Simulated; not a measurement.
**ScPt3: levels along high-symmetry lines**

```xyz
4
Lattice="3.9540 0.0000 0.0000 0.0000 3.9540 0.0000 0.0000 0.0000 3.9540" Properties=species:S:1:pos:R:3 pbc="T T T"
Sc    0.0000    0.0000    0.0000
Pt    0.0000    1.9770    1.9770
Pt    1.9770    0.0000    1.9770
Pt    1.9770    1.9770    0.0000
```

Atoms are numbered in the order listed.

The conventional cell has a = 3.954 Å, b = 3.954 Å, c = 3.954 Å, α = 90.00°, β = 90.00°, γ = 90.00°. Around Sc (atom 1) lie 12 Pt at 2.80 Å. Around Pt (atom 2) lie 4 Sc at 2.80 Å and 8 Pt at 2.80 Å.

The cell is COD entry 1523300, as deposited and not checked against the literature; nothing was relaxed.

Spin polarisation is left out, and whether a magnetic state lies lower isn't shown here.

Spin–orbit coupling is left out, though it moves levels of the heavy atoms by tenths of an eV or more.

Theory: DFT, PBEsol, all-electron LAPW, scalar-relativistic.

Settings: a Γ-centred 9×9×9 k mesh, Fermi–Dirac smearing of 0.03 eV, basis error target 0.5 meV/atom, no spin polarisation.

Points in fractions of the reciprocal vectors of this cell: Γ (0, 0, 0), X (0, 0.5, 0), M (0.5, 0.5, 0), R (0.5, 0.5, 0.5). The path runs Γ–X–M–Γ–R–X–R–M. Energies are in eV from the Fermi level; (×n) counts levels within 4 meV of each other, which need not be degenerate by symmetry.

Q: Is there a gap?

A: none: with an odd electron count and no spin polarisation the bands can't all be full, a metal in this set-up (in compounds, spin order or a distortion in a larger cell can open a gap).

Q: List the levels between -14 and 8 eV at the symmetry points.

A: 
Γ: -9.21, -6.40, -6.11 (×2), -5.85 (×3), -2.79 (×3), -1.05 (×2), 0.01, 0.49 (×3), 2.39 (×3), 3.38 (×2), 4.49 (×3)
X: -7.06, -5.80, -5.34, -5.21, -4.44, -4.20 (×2), -3.72, -3.63 (×2), -2.83, -2.44, -2.00 (×2), -1.97, -0.81, 0.50, 1.72 (×2), 2.73, 2.85, 4.39, 6.89
M: -5.48 (×2), -4.75, -4.50, -4.22, -4.11, -3.97 (×2), -3.59 (×2), -3.22, -2.51, -2.43 (×2), -1.67, -1.65, -1.17, 1.96 (×2), 2.33 (×2), 2.88, 5.26, 5.27
R: -6.60 (×3), -5.90, -3.76 (×3), -2.82 (×3), -2.18 (×2), -0.43, 0.05 (×3), 0.34 (×3), 2.66 (×3), 3.98 (×2), 7.04 (×3)

Timing: the run behind this (4 atoms in its input) needed 2.9 min on one thread of Arm Neoverse V1, with a peak memory of 0.71 GiB. The command was `dft run input.yaml --threads 1 --pin off --max-ram 4096MiB --backend cpu --events-out ev --progress --plain --runs-dir out`. The host was shared, so the time is rough. The program was a development build.
